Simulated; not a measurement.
Structure relaxation of Pd3S

Theory: DFT PBE, scalar-relativistic, plane waves, PAW. Cutoff 420 eV, Γ-centred k mesh, Gaussian smearing, no spin polarisation in the final step.

The start is a database structure of Pd3S, space group Cmcm (No. 63).

```
CELL_PARAMETERS angstrom
3.68435 -2.67524 0.00000
3.68435 2.67524 0.00000
0.00000 0.00000 6.41634
ATOMIC_POSITIONS crystal
Pd 0.95936 0.65115 0.75000
Pd 0.34885 0.04064 0.75000
Pd 0.50000 0.50000 0.00000
Pd 0.50000 0.50000 0.50000
Pd 0.65115 0.95936 0.25000
Pd 0.04064 0.34885 0.25000
S 0.19169 0.80831 0.25000
S 0.80831 0.19169 0.75000
```

Steps on the 10×10×6 mesh (8 atoms). 4 of 6 steps are shown, and the free energy counts from the last. Trial steps that were taken back and renewals of the plane-wave basis can be among the rows.

```json
{"step": "1", "ΔF (meV/atom)": "2.4", "V (Å³/atom)": "15.81", "P (GPa)": "2.62", "largest force component (eV/Å)": "0.045"}
{"step": "2", "ΔF (meV/atom)": "0.7", "V (Å³/atom)": "16.23", "P (GPa)": "-0.61", "largest force component (eV/Å)": "0.041"}
{"step": "3", "ΔF (meV/atom)": "0.2", "V (Å³/atom)": "16.11", "P (GPa)": "0.07", "largest force component (eV/Å)": "0.015"}
{"step": "6", "ΔF (meV/atom)": "0.0", "V (Å³/atom)": "16.09", "P (GPa)": "-0.01", "largest force component (eV/Å)": "0.001"}
```

A final relaxation ran on a 10×10×6 mesh. The relaxed crystal, Cmcm (No. 63):

Space group Cmcm (No. 63). a = 7.410 Å, b = 5.394 Å, c = 6.442 Å, α = 90.00°, β = 90.00°, γ = 90.00°
```
atom site symmetry x y z
  Pd    8g       ..m  0.8055  0.8475  0.7500
  Pd    4b     2/m..  0.5000  0.0000  0.0000
   S    4c m2m  0.5000  0.3073  0.2500
```

```yaml
Volume_per_atom: 16.09 Å³
Density: 9.06 g/cm³
Energy_over_the_elements: -0.22 eV/atom
Gap_on_the_10×10×6_mesh: 0 eV (a metal)
```

Energies over the elements count from the elements' standard structures at the same level, with no empirical corrections.

The final run used a 10×10×6 mesh on its 8-atom cell and 0.10 eV smearing. For metals, differences of a few meV/atom aren't resolved.

Symmetry constrained the relaxation, so the result can be a saddle point.

Cost: 2 runs of about 8.2 core-minutes in all, on Arm Neoverse V1 (shared hosts).